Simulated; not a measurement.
TaGa$_{3}$, one cell by several methods

```
Ta Ga
1.0
    -1.89800    1.89800    4.35200
     1.89800   -1.89800    4.35200
     1.89800    1.89800   -4.35200
Ta Ga
1 3
Direct
  0.00000 0.00000 0.00000
  0.75000 0.25000 0.50000
  0.25000 0.75000 0.50000
  0.50000 0.50000 0.00000
```

Atoms are numbered in the order listed.

The cell is COD entry 1522718, as deposited and not checked against the literature; nothing was relaxed.

Spin–orbit coupling is left out, though it moves levels of the heavy atoms by tenths of an eV or more.

Levels of theory: DFT, PBE, PAW with the program's default frozen-core files, scalar-relativistic; DFT, PBE, all-electron PAW with datasets made for the crystal, scalar-relativistic; DFT, PBE, all-electron LAPW, scalar-relativistic.

For PAW: a Γ-centred 14×14×14 k mesh, Fermi–Dirac smearing of 0.05 eV, cutoff 420 eV, no spin polarisation. The crystal-made all-electron datasets (AE datasets) take a cutoff of 420 eV at this cell. LAPW targets a basis error of 1 meV/atom. The runs share mesh, smearing and spin set-up. Plane-wave (PAW) pressures include the program's estimate of the Pulay term.

Stress and pressure are positive in compression.

No spin–orbit coupling: at heavy atoms the gradients can be off by tens of per cent for that reason.

In a metal, gradients converge slowly with the k mesh: the values move by tens of per cent from one mesh to another, at times in sign, so only the comparison on one mesh counts.

Levels count from the Fermi level.

```csv
quantity,PAW,AE datasets,LAPW
pressure (GPa),3.12,3.16,3.16
stress xx (GPa),3.39,3.44,3.44
stress zz (GPa),2.58,2.60,2.61
highest filled level at Γ (eV),-0.459,-0.455,-0.455
lowest empty level at Γ (eV),0.513,0.513,0.513
highest filled level at S0 (eV),-0.305,-0.307,-0.307
lowest empty level at S0 (eV),0.245,0.248,0.248
highest filled level at S (eV),-0.305,-0.307,-0.307
lowest empty level at S (eV),0.245,0.248,0.248
field gradient Vzz at Ta1 (10²¹ V/m²),-15.35,-15.28,–
field gradient Vzz at Ga2 (10²¹ V/m²),-2.18,-2.20,–
field gradient Vzz at Ga4 (10²¹ V/m²),13.03,13.06,–
```

PAW's pressure differs from the LAPW value by -0.05 GPa.

Time and hardware: 3 timed runs behind this (inputs of 4 atoms) took 60 s to 3.8 min of wall time each, on one thread of Intel Xeon Platinum 8488C (Sapphire Rapids). Launch command: `dft run input.yaml --threads 1 --pin off --max-ram 4096MiB --backend cpu --events-out ev --progress --plain --runs-dir out`. The hosts were shared, and the program was a development build.
